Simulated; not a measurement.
A sound run on TaNi3 (I4/mmm), total moment held at 3.6 μB (DFT, PBE, PAW with the program's default frozen-core files, scalar-relativistic):

```yaml
crystal:
  lattice:
    - [-1.8135, 1.8135, 3.7275]
    - [1.8135, -1.8135, 3.7275]
    - [1.8135, 1.8135, -3.7275]
  atoms:
    - { symbol: Ta, position: [0.0, 0.0, 0.0] }
    - { symbol: Ni, position: [0.75, 0.25, 0.5], spin: 1.2 }
    - { symbol: Ni, position: [0.25, 0.75, 0.5], spin: 1.2 }
    - { symbol: Ni, position: [0.5, 0.5, 0.0], spin: 1.2 }
magnetization:
  spin_polarized: true
  initial_magnetization: 3.6
  spin_locking: { lock_magnetization: hard }
kpoints:
  mp_grid: { grid: [11, 11, 11] }
scf:
  occupations: { method: fermi_dirac, width: 0.05 }
  lower_state_search: "off"
hamiltonian:
  xc: pbe
  pseudopotentials: { kind: paw }
output:
  forces: true
  stress: true
  eigenvalues: true
  write_density: true
  write_potential: true
  elf: true
  volumetric_format: npy
```

It converged in 12 iterations. Site moments (μB): Ta1 0.49, Ni2 0.84, Ni3 0.84, Ni4 1.01. Cell moment 3.60 μB. Pressure 12.20 GPa.

The input is then changed, output keys apart:

```diff
-  occupations: { method: fermi_dirac, width: 0.05 }
+  occupations: { method: tetrahedron_uncorrected }
+basis:
+  xc_grid: 4
```

Problem. What does the program do with it?

Solution. The run converged. Free energy -27450.9467 eV against -27450.9837 eV (not comparable, since the functional, the files or the filling changed), cell moment 3.60 μB, pressure 12.17 GPa.
```
Warning: output.stress: scf.convergence.dr2_threshold = 1e-7 eV (the SCF's general default) is looser than the 4e-10 eV advised for a printed stress (1e-10 eV for each atom of the cell: 4). What an SCF threshold leaves in a stress goes as its square root, and in the free energy as the threshold itself, and one threshold admits the most on a small cell: of the crystals measured, under no hybrid fun …
Engine: dft
Pseudopotentials: kind: paw
Pseudopotential: Ta, paw, valence charge 13, recommended cutoff 420 eV (normal), Ta.paw
Pseudopotential: Ni, paw, valence charge 18, recommended cutoff 420 eV (normal), Ni.paw
Functional definition: PBE
  parameter kappa = 0.804
  parameter beta = 0.06672455060314922
  exchange = pbe_x(kappa = kappa, mu = beta*pi^2/3)
  correlation = pbe_c(beta = beta)
Crystal: 4 atoms, lattice volume = 49.036 Å³
Basis set: ecut = 420 eV, 977 PW (Γ), exchange–correlation on 128×128×128 points (64 copies of the dense FFT grid, shifted against one another)
Bands: 43, of which v1, the nominal top of the filled ones, is band 34 counted from 1 (33 counted from 0)
Symmetry: 16 space group operations
[...]
  atom   3  Ni     0.00000000     0.00000000     0.00000000
  atom   4  Ni     0.00000000     0.00000000     0.00000000
  max |Σ_I F_I| component: 2.08e-17 eV/Å
--- Stress (GPa, compression-positive) ---
       16.029091       0.000000       0.000000
        0.000000      16.029091       0.000000
       -0.000000       0.000000       4.447838
  P = ⅓ Tr σ = 12.1687 GPa (121.687 kbar)
--- Band table (eV; the first three rows and the last of 252) ---
  k-point 0 ↑: bands = ["-85.0795", "-84.7572", "-84.7427", "-48.2417", "-45.4838", "-45.4838", "-45.3907", "-45.1584", "-45.1529", "-45.1460", "-45.1460", "-45.0713", "-45.0713", "-14.8976", "-14.8340", "-14.8340", "10.0060", "14.0324", "14.5418", "14.7042", "15.4949", "15.8148", "15.8148", "16.1520", "16.1520", "16.4332", "16.9002", "16.9002", "17.1531", "17.2840", "17.8567", "18.1391", "19.9581 …
  k-point 1 ↑: bands = ["-85.0795", "-84.7566", "-84.7433", "-48.2419", "-45.4842", "-45.4834", "-45.3903", "-45.1589", "-45.1532", "-45.1458", "-45.1396", "-45.0777", "-45.0708", "-14.8972", "-14.8432", "-14.8395", "10.2450", "14.1715", "14.6905", "14.7942", "15.5759", "15.6366", "15.8881", "16.0193", "16.2228", "16.4920", "16.8561", "16.8776", "17.1759", "17.2880", "17.8058", "18.0328", "19.2966 …
  k-point 2 ↑: bands = ["-85.0794", "-84.7551", "-84.7449", "-48.2420", "-45.4853", "-45.4827", "-45.3895", "-45.1599", "-45.1538", "-45.1457", "-45.1224", "-45.0949", "-45.0695", "-14.8962", "-14.8653", "-14.8544", "10.9304", "14.5263", "15.0426", "15.1009", "15.1612", "15.6655", "15.8047", "16.0266", "16.4283", "16.6211", "16.7820", "16.9177", "17.0566", "17.2693", "17.6725", "17.8822", "18.2834 …
  k-point 125 ↓: bands = ["-83.9464", "-83.7924", "-83.7780", "-47.9708", "-44.3781", "-44.3781", "-44.2876", "-44.2486", "-44.2359", "-44.1893", "-44.1890", "-44.1199", "-44.1196", "-14.6346", "-14.4164", "-14.4093", "13.0820", "13.5629", "14.4672", "15.0156", "15.4685", "15.4772", "16.2262", "16.6035", "17.5330", "17.6456", "18.0003", "18.1537", "18.4150", "18.5414", "18.6878", "18.8290", "19.23 …
```

Cost: of two timed runs behind this (inputs of 4 atoms), the shorter took 13 s of wall time and the longer 17 s, on 2 threads of AMD EPYC 7R43 (Zen 3). Launch command: `dft run input.yaml --threads 2 --pin off --max-ram 6144MiB --backend cpu --events-out ev --progress --plain --runs-dir out`. The hosts were shared, so the times are rough. The program was a development build.
